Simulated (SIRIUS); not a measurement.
Crystal: CaF2.

```
Ca F
1.0
     3.53250    0.00000    0.00000
     0.00000    4.16744    0.00000
     0.00000    0.00000    5.97778
Ca F
2 4
Cartesian
  0.0000 3.5633 1.2070
  0.0000 0.6041 4.1959
  1.7663 3.7939 2.8698
  0.0000 1.5287 2.0982
  0.0000 2.6387 5.0871
  1.7663 0.3735 5.8587
```

The cell comes from a database or a generator and needn't be the stable form of this composition.

Base run:

- Program: SIRIUS 7.12.0
- Functional: LDA
- Potentials or basis: all-electron FP-LAPW
- Cutoff: 273 eV
- Basis: apw+lo standard
- k mesh: 8 × 7 × 5
- Occupations: fermi-dirac, width 0.05 eV
- Spin: no spin polarisation

Its results: band gap on the k mesh 5.95 eV, indirect (least direct gap 6.33 eV); largest force 0.198 eV/Å.

Task: The run is repeated on the same cell with these changes: functional from LDA to PBEsol. What comes out?

Result: Band gap on the k mesh 6.17 eV, indirect (least direct gap 6.55 eV); largest force 0.113 eV/Å.

Wall-clock times with 6 atoms in the input: LDA band structure, 26 min; PBEsol band structure, 30 min. They ran on one thread of Arm Neoverse V2. Each time covers all that its run computed. The hosts were shared with other jobs.
